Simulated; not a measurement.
IrO$_{2}$ (P4_2/mnm), clamped-ion strain scan

Method: DFT PBE, scalar-relativistic, plane waves, PAW. The runs took a 420 eV cutoff, a Γ-centred 10×10×16 mesh and Gaussian smearing (0.15 eV). Spin–orbit coupling is left out, which can shift energies with elements as heavy as these. No spin polarisation. Energies are free energies at this smearing, counted from the undisturbed cell; pressure is positive in compression.

The undisturbed cell (relaxed at this level; with this scan's settings it stands at 0.1 GPa):

```yaml
crystal:
  lattice:
    - [4.52881, 0.00000, 0.00000]
    - [0.00000, 4.52881, 0.00000]
    - [0.00000, 0.00000, 3.17983]
  atoms:
    - { symbol: Ir, position: [0.00000, 0.00000, 0.00000] }
    - { symbol: Ir, position: [0.50000, 0.50000, 0.50000] }
    - { symbol: O, position: [0.30842, 0.30842, 0.00000] }
    - { symbol: O, position: [0.19158, 0.80842, 0.50000] }
    - { symbol: O, position: [0.69158, 0.69158, 0.00000] }
    - { symbol: O, position: [0.80842, 0.19158, 0.50000] }
```

The cell is strained by ε times the Voigt pattern (1, -1, 0, 0, 0, 0) (xx, yy, zz, yz, xz, xy; engineering shear) with fractional coordinates fixed. The cell is metallic on the mesh throughout.

| ε | ΔE (meV/atom) | stress summed along the pattern (GPa, tension positive) | pressure (GPa) |
| --- | --- | --- | --- |
| -0.0400 | 7.9 | -5.93 | -0.1 |
| -0.0200 | ? | -2.91 | 0.0 |
| 0.0000 | 0.0 | 0.00 | 0.1 |
| 0.0100 | 0.5 | 1.45 | 0.1 |
| 0.0300 | 4.4 | 4.40 | 0.0 |

(1) Give the withheld values.

Answers

(1) ΔE (meV/atom) at ε = -0.0200: 2.0.

Cost: 5 runs of about 1.6 core-minutes in all, on Intel Xeon Platinum 8488C (Sapphire Rapids) (shared hosts).